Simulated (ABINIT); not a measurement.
# LiH (Fm-3m) in ABINIT: further runs

One crystal, LiH, is run at these levels: TB-mBJ, LDA, r2SCAN; tasks: band structure, equation of state.

Everything below comes from runs of ABINIT 10.8.3 (patched build). Logs are shortened: lines on timing, memory, paths and dates and some standing lists are left out, and cuts for length are marked. The log counts tension as positive stress, the text compression.

### Step 1. The structure

It takes space group Fm-3m (No. 225, cubic). The conventional cell has a = 4.074 Å, b = 4.074 Å, c = 4.074 Å, α = 90.00°, β = 90.00°, γ = 90.00°. Around Li (site symmetry m-3m) lie 6 H at 2.04 Å. Around H (site symmetry m-3m) lie 6 Li at 2.04 Å.

### Step 2. Band structure, TB-mBJ

Contents of run.abi:

```
# Datasets: ground state, then fixed potential
ndtset 2

# Pseudopotentials
pp_dirpath "./"
pseudos "Li.LDA_PW-JTH.xml, H.LDA_PW-JTH.xml"

# Structure
acell 3*1.0
rprim
     0.0000000000     3.8488996843     3.8488996843
     3.8488996843     0.0000000000     3.8488996843
     3.8488996843     3.8488996843     0.0000000000
ntypat 2
znucl 3 1
natom 2
typat 1 2
xcart
     0.0000000000     0.0000000000     0.0000000000
     2.0367500000     2.0367500000     2.0367500000 Angstrom

# Plane-wave basis
ecut 30.0
pawecutdg 52.0

# Exchange and correlation
ixc -208012
usekden 1
pawxcdev 0

# Bands and occupations
occopt 3
tsmear 0.00183747

# SCF cycle
nstep 100
diemix 0.3
optforces 0
optstress 0

# Output
iomode 3
prtwf 0
prteig 0
prtebands 0
enunit 1
prtden1 1
prtkden1 1

# Dataset 1
kptopt1 1
ngkpt1 11 11 11
nshiftk1 1
shiftk1 0.0 0.0 0.0
nband1 6
tolvrs1 1.0e-7

# Dataset 2: bands along G-X-W-K-G-L-U-W-L-K
iscf2 -2
getden2 1
getkden2 1
nband2 12
nbdbuf2 4
tolwfr2 1.0e-11
kptopt2 -9
ndivsm2 5
prteig2 1
prtvol2 -3
kptbounds2
     0.0000000000     0.0000000000     0.0000000000
     0.5000000000     0.0000000000     0.5000000000
     0.5000000000     0.2500000000     0.7500000000
     0.3750000000     0.3750000000     0.7500000000
     0.0000000000     0.0000000000     0.0000000000
     0.5000000000     0.5000000000     0.5000000000
     0.6250000000     0.2500000000     0.6250000000
     0.5000000000     0.2500000000     0.7500000000
     0.5000000000     0.5000000000     0.5000000000
     0.3750000000     0.3750000000     0.7500000000
```

Potentials or basis: JTH PAW LDA v2.0.

Launch:

```
mpirun --bind-to none -np 4 abinit run.abi > log 2>&1
```

run.abo:

```text
.Version 10.8.3 of ABINIT
 DATASET    1 : space group Fm -3 m (#225); Bravais cF (face-center cubic)
================================================================================
 Values of the parameters that define the memory need for DATASET  1.
     intxc =       0    ionmov =       0      iscf =       7    lmnmax =       9
     lnmax =       5     mgfft =      30  mpssoang =       2    mqgrid =    3001
     natom =       2  nloc_mem =       2    nspden =       1   nspinor =       1
    nsppol =       1      nsym =      48    n1xccc =       1    ntypat =       2
    occopt =       3   xclevel =       2
       mpw =         911          nfft =       27000          nkpt =          56
Pmy_natom=         1
 PAW method is used; the additional fine FFT grid is defined by:
   mgfftf=        36    nfftf =     46656
================================================================================
================================================================================

 DATASET    2 : space group Fm -3 m (#225); Bravais cF (face-center cubic)
================================================================================
 Values of the parameters that define the memory need for DATASET  2.
     intxc =       0    ionmov =       0      iscf =      -2    lmnmax =       9
     lnmax =       5     mgfft =      30  mpssoang =       2    mqgrid =    3001
     natom =       2  nloc_mem =       2    nspden =       1   nspinor =       1
    nsppol =       1      nsym =      48    n1xccc =       1    ntypat =       2
    occopt =       3   xclevel =       2
       mpw =         914          nfft =       27000          nkpt =          87
Pmy_natom=         1
 PAW method is used; the additional fine FFT grid is defined by:
   mgfftf=        36    nfftf =     46656
================================================================================
================================================================================

--------------------------------------------------------------------------------
------------- Echo of variables that govern the present computation ------------
--------------------------------------------------------------------------------
 -outvars: echo values of preprocessed input variables --------
            acell      1.0000000000E+00  1.0000000000E+00  1.0000000000E+00 Bohr
              amu      6.94100000E+00  1.00794000E+00
           diemix      3.00000000E-01
             ecut      3.00000000E+01 Hartree
           enunit           1
           getden1          0
           getden2          1
          getkden1          0
          getkden2          1
             iscf1          7
             iscf2         -2
              ixc     -208012
           jdtset        1    2
           kptopt1          1
           kptopt2         -9
[... 746 lines left out ...]
cartesian_forces: null
force_length_stats: {min: null, max: null, mean: null, }
...

 Integrated electronic density in atomic spheres:
 ------------------------------------------------
 Atom  Sphere_radius  Integrated_density
    1        1.60265          2.05077992
    2        0.99495          0.52053560

================================================================================

 ----iterations are completed or convergence reached----

 Mean square residual over all n,k,spin=   33.871E-13; max=  99.488E-13
 reduced coordinates (array xred) for    2 atoms
       0.000000000000      0.000000000000      0.000000000000
       0.500000000000      0.500000000000      0.500000000000

 cartesian coordinates (angstrom) at end:
    1      0.00000000000000     0.00000000000000     0.00000000000000
    2      2.03674999860156     2.03674999860156     2.03674999860156
 length scales=  1.000000000000  1.000000000000  1.000000000000 bohr
              =  0.529177210544  0.529177210544  0.529177210544 angstroms
 Eigenvalues (   eV  ) for nkpt=  87  k points:
 kpt#   1, nband= 12, wtk=  1.00000, kpt=  0.0000  0.0000  0.0000 (reduced coord)
 -47.89993   -6.46126   14.56150   17.59508   17.59508   17.59508   22.23480   22.23480
  22.23480   23.89561   27.35576   27.35576
 kpt#   2, nband= 12, wtk=  1.00000, kpt=  0.0357  0.0000  0.0357 (reduced coord)
 -47.89949   -6.43166   14.36112   17.30313   17.30313   17.79517   21.57300   22.61697
  22.61697   24.64985   26.38047   27.40096
 kpt#   3, nband= 12, wtk=  1.00000, kpt=  0.0714  0.0000  0.0714 (reduced coord)
 -47.89822   -6.34273   13.85750   16.61861   16.61861   18.26846   20.53011   23.57124
  23.57124   24.86973   25.97017   27.53722
 kpt#   4, nband= 12, wtk=  1.00000, kpt=  0.1071  0.0000  0.1071 (reduced coord)
 -47.89618   -6.19415   13.17663   15.79786   15.79786   18.77610   19.50828   23.61753
  24.83740   24.83740   27.46465   27.76772
 kpt#   5, nband= 12, wtk=  1.00000, kpt=  0.1429  0.0000  0.1429 (reduced coord)
 -47.89347   -5.98554   12.36641   14.96596   14.96596   18.55839   19.01675   22.97828
  26.27538   26.27538   28.10620   28.11957
 kpt#   6, nband= 12, wtk=  1.00000, kpt=  0.1786  0.0000  0.1786 (reduced coord)
 -47.89023   -5.71658   11.43654   14.17458   14.17458   17.69244   18.77709   23.18263
[... 230 lines left out ...]
 -47.87030   -3.15371    4.85075    8.64797   13.39976   15.71053   23.07800   23.92460
  26.90952   29.17292   32.35586   35.28964
 kpt#  84, nband= 12, wtk=  1.00000, kpt=  0.4167  0.4167  0.6667 (reduced coord)
 -47.86911   -2.88999    4.87782    7.80608   12.86387   15.72131   23.77389   24.36255
  27.61473   29.45718   31.98760   35.37912
 kpt#  85, nband= 12, wtk=  1.00000, kpt=  0.4028  0.4028  0.6944 (reduced coord)
 -47.86804   -2.62244    4.77512    7.26700   12.40899   15.74484   22.95766   25.62141
  28.76932   29.97689   31.80632   35.43451
 kpt#  86, nband= 12, wtk=  1.00000, kpt=  0.3889  0.3889  0.7222 (reduced coord)
 -47.86721   -2.38600    4.51215    7.10945   12.03566   15.77665   21.98873   26.76125
  29.85629   30.54416   31.90441   35.63284
 kpt#  87, nband= 12, wtk=  1.00000, kpt=  0.3750  0.3750  0.7500 (reduced coord)
 -47.86673   -2.22851    4.21835    7.25956   11.74417   15.81620   21.01934   27.64648
  30.82133   30.83750   32.41494   36.10388

== END DATASET(S) ==============================================================
================================================================================

 -outvars: echo values of variables after computation  --------
            acell      1.0000000000E+00  1.0000000000E+00  1.0000000000E+00 Bohr
           etotal1    -6.0162577237E+00
            fcart1     9.9999999999E+99  9.9999999999E+99  9.9999999999E+99
                       9.9999999999E+99  9.9999999999E+99  9.9999999999E+99
            rprim      0.0000000000E+00  3.8488996843E+00  3.8488996843E+00
                       3.8488996843E+00  0.0000000000E+00  3.8488996843E+00
                       3.8488996843E+00  3.8488996843E+00  0.0000000000E+00
           strten1     9.9999999999E+99  9.9999999999E+99  9.9999999999E+99
                       9.9999999999E+99  9.9999999999E+99  9.9999999999E+99
           xangst      0.0000000000E+00  0.0000000000E+00  0.0000000000E+00
                       2.0367499986E+00  2.0367499986E+00  2.0367499986E+00
             xred      0.0000000000E+00  0.0000000000E+00  0.0000000000E+00
                       5.0000000000E-01  5.0000000000E-01  5.0000000000E-01
 Calculation completed.
```

Run time: 40 s. Hardware: 4 MPI ranks of Intel Xeon 6975P-C (Granite Rapids), shared host; peak memory 0.4 GiB.

What came out:

| Item | Value |
| --- | --- |
| Band gap on the k mesh | 5.18 eV, direct |
| Band gap along the path | 5.01 eV, direct |
| Valence electrons inside the program's atomic spheres | Li 2.05; H 0.52 |

Levels at the corners of the path, in eV from the valence-band top:
```csv
point,band 1,band 2,band 3,band 4,band 5
Γ,-45.99,-4.55,16.47,19.50,19.50
X,-45.96,0.00,5.01,12.52,12.52
W,-45.96,-0.13,7.23,7.23,13.03
K,-45.96,-0.32,6.13,9.17,13.65
Γ,-45.99,-4.55,16.47,19.50,19.50
L,-45.97,-1.94,6.48,14.81,18.82
U,-45.96,-0.32,6.13,9.17,13.65
W,-45.96,-0.13,7.23,7.23,13.03
L,-45.97,-1.94,6.48,14.81,18.82
K,-45.96,-0.32,6.13,9.17,13.65
```

Caveat: the constant c of TB-mBJ comes from the pseudo density here, which moves gaps by up to 0.3 eV between sets of potentials; the PAW data sets were made with another functional, which shifts forces and pressure a little; the mesh misses the band edges, which the band path finds closer together.

### Step 3. Equation of state, LDA

Contents of run.abi:

```
# Datasets: one volume each
ndtset 7
scalecart1 3*0.9795861087
scalecart2 3*0.9864848297
scalecart3 3*0.9932883884
scalecart4 3*1.0000000000
scalecart5 3*1.0066227096
scalecart6 3*1.0131594038
scalecart7 3*1.0196128224

# Pseudopotentials
pp_dirpath "./"
pseudos "Li.LDA_PW-JTH.xml, H.LDA_PW-JTH.xml"

# Structure
acell 3*1.0
rprim
     0.0000000000     3.8488996843     3.8488996843
     3.8488996843     0.0000000000     3.8488996843
     3.8488996843     3.8488996843     0.0000000000
ntypat 2
znucl 3 1
natom 2
typat 1 2
xred
     0.0000000000     0.0000000000     0.0000000000
     0.5000000000     0.5000000000     0.5000000000

# Plane-wave basis
ecut 25.0
pawecutdg 47.0

# k points
kptopt 1
ngkpt 11 11 11
nshiftk 1
shiftk 0.0 0.0 0.0

# Exchange and correlation
ixc 7

# Bands and occupations
nband 6
occopt 3
tsmear 0.00183747

# SCF cycle
nstep 100
tolvrs 1.0e-9

# Output
iomode 3
prtwf 0
prtden 0
prteig 0
prtebands 0
enunit 2
```

Potentials or basis: JTH PAW LDA v2.0.

Launch:

```
mpirun --bind-to none -np 4 abinit run.abi > log 2>&1
```

Wall time 7.9 s (4 MPI ranks of Intel Xeon 6975P-C (Granite Rapids), shared host); peak memory 0.4 GiB.

The run converged. Its results:

```yaml
Equilibrium_volume: "7.50 Å³/atom (rough: see the caveat)"
Bulk_modulus: 39 GPa (rough)
```

Energy against volume, from the lowest point:
```csv
volume (Å³/atom),energy (meV/atom)
7.942,0.00
8.111,2.54
8.280,5.77
8.449,9.60
8.618,14.00
8.787,18.91
8.956,24.29
```

Caveat: pressures at fixed basis lie under the slope of the energies; the minimum lies near or beyond the end of the volumes run.

### Step 4. Equation of state, r2SCAN

Changes to run.abi since step 3:

```diff
@@ -12,3 +12,3 @@
 pp_dirpath "./"
-pseudos "Li.LDA_PW-JTH.xml, H.LDA_PW-JTH.xml"
+pseudos "Li.GGA_PBE-JTH.xml, H.GGA_PBE-JTH.xml"
 
@@ -29,4 +29,4 @@
 # Plane-wave basis
-ecut 25.0
-pawecutdg 47.0
+ecut 30.0
+pawecutdg 52.0
 
@@ -39,3 +39,5 @@
 # Exchange and correlation
-ixc 7
+ixc -497498
+usekden 1
+pawxcdev 0
 
@@ -48,3 +50,3 @@
 nstep 100
-tolvrs 1.0e-9
+tolvrs 1.0e-7
```

Potentials or basis: JTH PAW PBE v2.0.

Launch:

```
mpirun --bind-to none -np 4 abinit run.abi > log 2>&1
```

It took 54 s on 4 MPI ranks of Intel Xeon 6975P-C (Granite Rapids), shared host; peak memory 0.52 GiB.

It converged, with:

- Equilibrium volume: 8.07 Å³/atom (rough: see the caveat)
- Bulk modulus: 36 GPa (rough)

Energy against volume, from the lowest point:
```tsv
volume (Å³/atom)	energy (meV/atom)
7.942	0.20
8.111	0.00
8.280	0.59
8.449	1.89
8.618	3.84
8.787	6.40
8.956	9.54
```

Caveat: pressures at fixed basis lie under the slope of the energies; the fit is doubtful: noisy points or a state that changes with volume; the PAW data sets were made with another functional, which shifts forces and pressure a little.

### Step 5. For comparison

An earlier run on the cell as given: functional PBEsol; potentials or basis PseudoDojo NC SR PBEsol v0.4.1 standard; cutoff 1007 eV; k mesh 11 × 11 × 11; occupations fermi-dirac, width 0.05 eV; no spin polarisation.

* Pressure: -2.3 GPa
* Band gap on the k mesh: 2.98 eV, direct
* Valence electrons inside the program's atomic spheres: Li 2.26; H 1.25

### Step 6. Summary

```csv
task,level,potentials or basis,cutoff (eV),fine-grid cutoff,gap on the mesh (eV)
band structure,TB-mBJ,JTH PAW LDA v2.0,816,1414.99 eV,5.18
equation of state,LDA,JTH PAW LDA v2.0,680,1278.94 eV,-
equation of state,r2SCAN,JTH PAW PBE v2.0,816,1414.99 eV,-
single point,PBEsol,PseudoDojo NC SR PBEsol v0.4.1 standard,1007,-,2.98
```

Alike in all rows: no spin polarisation; cell as given; k mesh 11 × 11 × 11; smearing fermi-dirac 0.05 eV.

Caveats: the PAW data sets were made with another functional, which shifts forces and pressure a little (some runs); pressures at fixed basis lie under the slope of the energies (some runs); the constant c of TB-mBJ comes from the pseudo density here, which moves gaps by up to 0.3 eV between sets of potentials (some runs); the mesh misses the band edges, which the band path finds closer together (some runs); the minimum lies near or beyond the end of the volumes run (some runs); the fit is doubtful: noisy points or a state that changes with volume (some runs); an odd mesh through Γ misses points on the zone boundary, where band edges often lie (some runs).

Total energies depend on the potentials used, so only differences within one code and one set of settings carry meaning.
